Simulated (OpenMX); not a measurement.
# MgTe in OpenMX: the effect of dispersion

The system is MgTe.

```
Te Mg
1.0
     4.52000    0.00000    0.00000
    -2.26000    3.91443    0.00000
     0.00000    0.00000    7.33000
Te Mg
2 2
Cartesian
  2.2600 1.3048 6.4870
  0.0000 2.6096 2.8220
  2.2600 1.3048 3.6650
  0.0000 2.6096 0.0000
```

Alike in all runs:

* Program: OpenMX 3.8.5
* Task: single point
* Functional: PBE
* Potentials or basis: OpenMX 2013 PBE set, Te7.0-s3p2d2f1, Mg7.0-s3p2d1, grid cutoff 500 Ry
* k mesh: 5 × 5 × 3
* Occupations: fermi-dirac, width 0.05 eV
* Spin: no spin polarisation

```csv
dispersion,pressure (GPa)
none,?
D3,1.7
D3(BJ),1.5
D4,1.6
```

Problem. What does the run with dispersion none give?

Solution. Pressure 3.2 GPa.

Caveats: the basis of atomic orbitals isn't converged, which shifts pressures, moduli and gaps.

Cost: 4 timed runs behind this (inputs of 4 atoms) took 3.5 to 3.9 min of wall time each, on one thread of Intel Xeon Platinum 8375C (Ice Lake). The hosts were shared, so the times are rough.
